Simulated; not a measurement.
Relaxed bulk MoP₂:

```cif
data_structure
_symmetry_space_group_name_H-M 'Cmc2_1'
_symmetry_Int_Tables_number 36
_cell_length_a 3.1615
_cell_length_b 11.2248
_cell_length_c 5.0074
_cell_angle_alpha 90.000
_cell_angle_beta 90.000
_cell_angle_gamma 90.000
_cell_volume 177.70
loop_
_atom_site_label
_atom_site_type_symbol
_atom_site_symmetry_multiplicity
_atom_site_Wyckoff_symbol
_atom_site_fract_x
_atom_site_fract_y
_atom_site_fract_z
_atom_site_occupancy
Mo1 Mo 4 a 0.50000 0.59333 0.49838 1
P1 P 4 a 0.50000 0.93060 0.38001 1
P2 P 4 a 0.00000 0.70186 0.19661 1
```

Miller indices refer to the conventional cell of Cmc2_1 (No. 36), a = 3.161 Å, b = 11.225 Å, c = 5.007 Å, α = 90.00°, β = 90.00°, γ = 90.00°.

The (010) slab of 12 planes, 10.1 Å thick with 15 Å of vacuum as cut; outer planes P (top) and P (bottom).

Theory: DFT PBE, scalar-relativistic, plane waves, PAW. Plane waves to 420 eV, a k mesh through Γ of 11×7×1 on the computed 12-atom cell and Gaussian smearing (0.10 eV); no spin polarisation. A dipole correction removes the field between periodic images along c.

Results for the relaxed slab:

```yaml
Surface_energy_mean_of_both_faces: 1.28 J/m²
Work_function: 4.80 eV
```

Relaxation lowers the energy by 0.080 J/m² a face; the largest move is 0.089 Å.

| plane (bottom to top) | atoms | spacing to next, bulk (Å) | relaxed (Å) | change (%) |
| --- | --- | --- | --- | --- |
| 1 | P | 1.218 | 1.286 | +5.5 |
| 2 | Mo | 0.269 | 0.155 | -42.3 |
| 3 | P | 1.558 | 1.631 | +4.7 |
| 4 | P | 0.269 | 0.215 | -20.1 |
| 5 | Mo | 1.218 | 1.250 | +2.6 |
| 6 | P | 1.081 | 1.052 | -2.6 |
| 7 | P | 1.218 | 1.250 | +2.6 |
| 8 | Mo | 0.269 | 0.215 | -20.1 |
| 9 | P | 1.558 | 1.631 | +4.7 |
| 10 | P | 0.269 | 0.155 | -42.3 |
| 11 | Mo | 1.218 | 1.286 | +5.5 |
| 12 | P |  |  |  |

Wall-clock times, where recorded: PBE single point (2 runs, 6 to 12 atoms), 14 to 47 s each on one thread of Intel Xeon 6975P-C (Granite Rapids); PBE cell relaxation (6 atoms), 2.6 min on 2 threads of Arm Neoverse V2; PBE relaxation (12 atoms), 3.6 min on one thread of Intel Xeon 6975P-C (Granite Rapids). Launch command of the longest: `dft run input.yaml --threads 1 --pin off --max-ram 2560MiB --backend cpu --events-out ev --progress --plain --runs-dir out`. The times give a sense of scale, and aren't a controlled comparison. The hosts were shared, and the program was a development build.
